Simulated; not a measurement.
# Calculated with an electronic-structure code: Ca$_{3}$PN, single run

The command:

```bash
dft run input.yaml --threads 1 --pin off --max-ram 2560MiB --backend cpu --events-out ev --progress --plain --runs-dir out
```

The input file (plane waves):

```yaml
crystal:
  lattice:
    - [4.696695, 0.0, 0.0]
    - [0.0, 4.696695, 0.0]
    - [0.0, 0.0, 4.696695]
  atoms:
    - { symbol: Ca, position: [0.0, 0.5, 0.5] }
    - { symbol: Ca, position: [0.5, 0.0, 0.5] }
    - { symbol: Ca, position: [0.5, 0.5, 0.0] }
    - { symbol: "N", position: [0.5, 0.5, 0.5] }
    - { symbol: P, position: [0.0, 0.0, 0.0] }
  symmetry: { tolerance: 0.0003 }
kpoints:
  mp_grid: { grid: [4, 4, 4], shift: [0, 0, 0] }
magnetization:
  spin_polarized: false
scf:
  occupations: { method: fermi_dirac, width: 0.011 }
  mixing: { preconditioner: kerker_dos }
hamiltonian:
  pseudopotentials: { kind: paw }
  xc: r2scan
basis:
  ecutwfc: 500
  xc_grid: 4
output:
  forces: true
  stress: true
  eigenvalues: true
```

Origin of the cell: a database entry, scaled a little.

Output (shortened):

```
SCF iter   1: F=—  HF=-6614.896979 eV  Δρ=7.39e-3  dr2=7.52e-2  dr2_τ=1.08e-1
SCF iter   2: F=—  HF=-6615.090386 eV  Δρ=6.02e-3  dr2=3.08e-2  dr2_τ=5.76e-3  defer=10
SCF iter   3: F=—  HF=-6615.085338 eV  Δρ=2.09e-3  dr2=4.69e-3  dr2_τ=5.22e-4  defer=10
SCF iter   4: F=—  HF=-6615.084971 eV  Δρ=8.15e-4  dr2=4.23e-4  dr2_τ=6.24e-5  defer=10
SCF iter   5: F=—  HF=-6615.084985 eV  Δρ=2.16e-4  dr2=3.20e-5  dr2_τ=3.74e-6  defer=10
SCF iter   6: F=—  HF=-6615.084982 eV  Δρ=4.72e-5  dr2=7.99e-7  dr2_τ=1.48e-7  defer=10
SCF iter   7: F=-6615.084983 eV  HF=-6615.084983 eV  Δρ=7.26e-6  dr2=3.83e-8  dr2_τ=5.52e-9
SCF 1 converged in 7 iterations: F = -6615.084983 eV  dr2 = 3.83e-8
SCF converged after 7 iterations
Free energy (F): -6615.084983 eV
Harris-Foulkes:  -6615.084983 eV  (|F-HF|=1.08e-8)
Internal energy: -6615.084983 eV  (E = F + TS)
E sigma→0 (E₀):  -6615.084983 eV
Fermi energy:    8.311072 eV
--- Per-component energies (eV) ---
  E_band       = -399.680105
  E_kinetic    = 1038.074793
  E_local      = -2520.877712  (includes V_loc(G=0)·N_el)
  E_nonlocal   = 267.473654
  E_hartree    = 859.196877
  E_xc         = -530.905291
  E_vxc        = -734.681076  (∫ρ·V_xc dr)
  E_paw        = -3295.691484  (= ΣΔE_a)
  E_vpaw       = -210.792721  (= ΣTr[D̂ρ^β])
  E_aug_tail   = 0.000005  (compensation charges beyond the density's cutoff)
  E_vtau       = 42.729055  (kinetic-family band-sum trace: ∫τ·v_τ [+ j·A + Jᵃ·Aᵃ] dr)
  E_ewald      = -2431.573421
  E_core_change = -0.782403  (= ΣΔE_core)
  E_smearing   = -0.000000  (= −TS)
  Σ components = -6615.084983   (vs F -6615.084983, Δ=0.00e0)
--- Forces (eV/Å), atoms counted from 1 ---
  atom   1  Ca     0.000000     0.000000     0.000000
  atom   2  Ca     0.000000    -0.000000     0.000000
  atom   3  Ca     0.000000    -0.000000     0.000000
  atom   4  N      0.000000    -0.000000     0.000000
  atom   5  P     -0.000000    -0.000000    -0.000000
  max |Σ_I F_I| component: 0.0 eV/Å
--- Stress (GPa, compression-positive) ---
        0.124545       0.000000       0.000000
        0.000000       0.124545       0.000000
        0.000000       0.000000       0.124545
  P = ⅓ Tr σ = 0.1245 GPa (1.245 kbar)
```

It ran for 5.7 s on 1 thread of AMD EPYC 7R43 64-Core Processor (Zen 3), on a shared host, peak memory 0.66 GiB, from the program's own first density.
